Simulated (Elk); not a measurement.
## CsAu: equation of state with PBE

Crystal: CsAu.

```
CELL_PARAMETERS angstrom
4.25800 0.00000 0.00000
0.00000 4.25800 0.00000
0.00000 0.00000 4.25800
ATOMIC_POSITIONS crystal
Au 0.00000 0.00000 0.00000
Cs 0.50000 0.50000 0.50000
```

```
Program             : Elk 11.2.3 (patched build)
Task                : equation of state
Functional          : PBE
Potentials or basis : APW+lo converged
rgkmax              : 10
k mesh              : 6 × 6 × 6
Occupations         : fermi-dirac, width 0.05 eV
Spin                : no spin polarisation
```

```
Equilibrium volume : 41.78 Å³/atom (rough: see the caveat)
Bulk modulus       : 10.3 GPa (rough)
```

Energy against volume, from the lowest point:
| volume (Å³/atom) | energy (meV/atom) |
| --- | --- |
| 36.284 | 30.11 |
| 37.056 | 21.17 |
| 37.828 | 14.04 |
| 38.600 | 8.52 |
| 39.372 | 4.41 |
| 40.144 | 1.64 |
| 40.916 | 0.00 |

All runs of the series together: 3.4 min on 4 threads of Arm Neoverse V1, with other jobs on the host.

Caveat: the minimum lies near or beyond the end of the volumes run. Spin-orbit coupling is left out, which matters for the levels of Au, Cs.
